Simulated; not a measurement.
# LaGaO₃

Method: PBE, scalar-relativistic; no spin polarisation; PAW, 420 eV, Γ-centred 6×6×6 mesh, 0.05 eV Gaussian smearing; PAW files: the program's generated set soft_2.

```
La Ga O
1.0
     2.79746    1.61511    4.48702
    -2.79746    1.61511    4.48702
     0.00000   -3.23023    4.48702
La Ga O
2 2 6
Direct
  0.25000 0.25000 0.25000
  0.75000 0.75000 0.75000
  0.00000 0.00000 0.00000
  0.50000 0.50000 0.50000
  0.81884 0.68116 0.25000
  0.25000 0.81884 0.68116
  0.68116 0.25000 0.81884
  0.18116 0.31884 0.75000
  0.75000 0.18116 0.31884
  0.31884 0.75000 0.18116
```

The chain of runs began from a cell as deposited in COD, expanded in volume.

The cell is relaxed to zero pressure at this level.

Path: Γ–T–H2 | H0–L–Γ–S0 | S2–F–Γ, with Γ = (0.000, 0.000, 0.000), T = (0.500, 0.500, 0.500), H2 = (0.747, 0.253, 0.500), H0 = (0.500, -0.253, 0.253), L = (0.500, 0.000, 0.000), S0 = (0.377, -0.377, 0.000), S2 = (0.623, 0.000, 0.377), F = (0.500, 0.000, 0.500) in reciprocal vectors of the calculation's cell.

Is it a metal or an insulator, and if it has a gap, where are the band edges on this path?

An insulator with a gap of 3.36 eV on the path, the valence band topping between Γ and S0 and the conduction band bottoming at Γ; the smallest direct gap is 3.47 eV.

Bands as a text map, energy in eV from the Fermi level (dashes), each leg drawn with the same width:
```
  4.86 |  *  ** **  ****  ***     * *****   ***  
  4.57 |   *****      ****** *   ** *  *******   
  4.29 |***             **  ****** *         ****
  4.00 |*****             **********        * ***
  3.71 |**                   *****            ***
  3.43 |********* *******************************
  3.14 |*****************************************
  2.86 |*****************************************
  2.57 |                    *                    
  2.29 |  *                                   *  
  2.00 | *                   *   *             * 
  1.71 |*                     ***               *
  1.43 |                                         
  1.14 |                                         
  0.86 |                                         
  0.57 |                                         
  0.29 |                                         
  0.00 |-----------------------------------------
 -0.29 |                                         
 -0.57 |                                         
 -0.86 |                                         
 -1.14 |                                         
 -1.43 |                                         
 -1.71 |*             ************************ **
 -2.00 |***     ******   **********      ********
 -2.29 |  ****** ****  **  ***   **************  
 -2.57 |***** ***    ******** *** ***************
 -2.86 |**  *** ******     **********************
        Γ    T    HH     L     Γ     SS    F    Γ
```

Formal charges La³⁺, Ga³⁺, O²⁻ balance and leave closed shells on every ion, so a band insulator is expected, and the gap is 3.36 eV.

Within 0.6 eV of the edges the projected states are 93 % O 2p at the top of the valence band and 49 % Ga 4s at the bottom of the conduction band. The conduction edge mixes several shells, so no single label fits the gap.

Kohn–Sham gaps of semilocal functionals lie under measured ones, often by a third or more. Scalar-relativistic only: spin–orbit splittings of the heavy atoms' levels are missing.

Run time: a run of the PBE single point behind this (10 atoms in its input) needed 23 s of wall time on 4 threads of Arm Neoverse V1, with a peak memory of 0.82 GiB. Command: `dft run input.yaml --threads 4 --pin off --max-ram 8192MiB --backend cpu --events-out ev --progress --plain --runs-dir out`. The host was shared with other jobs. The program was a development build.
